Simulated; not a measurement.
# Stress against strain in HgSe

```
CELL_PARAMETERS angstrom
0.00000 3.03600 3.03600
3.03600 0.00000 3.03600
3.03600 3.03600 0.00000
ATOMIC_POSITIONS crystal
Hg 0.00000 0.00000 0.00000
Se 0.75000 0.75000 0.75000
```

Atom numbers follow the list: Hg1, Se2.

The cell is COD entry 1538962, as deposited and not checked against the literature; nothing was relaxed.

No spin–orbit coupling, which matters for the heavy atoms here.

Level of theory: DFT, PBEsol, all-electron LAPW, scalar-relativistic.

Sampling and basis: a Γ-centred 9×9×9 k mesh, Fermi–Dirac smearing of 0.02 eV, basis error target 0.25 meV/atom, no spin polarisation.

The strain is applied along the Cartesian axes of the cell as listed (the other components stay zero). Fractional coordinates are held (clamped ions).

σ is the change of stress from the unstrained cell, whose pressure is 1.68 GPa (positive in compression); in σ tension is positive, so slopes are stress–strain coefficients at that pressure. In a metal the k mesh adds noise.

Only quantities that a quadratic follows smoothly over the whole series are listed; rougher ones are left out.

| εxx = εyy | σzz (GPa) | σxx (GPa) |
| --- | --- | --- |
| -0.0200 | -2.52 | -2.73 |
| -0.0100 | -1.19 | -1.30 |
| 0.0000 | 0.00 | 0.00 |
| 0.0200 | 1.98 | 2.26 |

**Question.** Fit the series and read off the stiffness at zero strain.

**Answer.** Least-squares fits y = p0 + p1 x + p2 x² to the rows give σzz (GPa): p1 = 112, p2 = -680; σxx (GPa): p1 = 125, p2 = -590. So 2 C12 = 112 GPa and C11 + C12 = 125 GPa.

**Question.** One run, at εxx = εyy = 0.0100, is withheld. Predict its row.

**Answer.** The fits give 1.06, 1.19; the run gave 1.05, 1.18.

Run times: 5 timed runs behind this (inputs of 2 atoms) took 46 to 61 s of wall time each (median 48 s), on one thread of Arm Neoverse V2 or Intel Xeon 6975P-C (Granite Rapids). Launch command: `dft run input.yaml --threads 1 --pin off --max-ram 3072MiB --backend cpu --events-out ev --progress --plain --runs-dir out`. The hosts were shared, and the program was a development build.
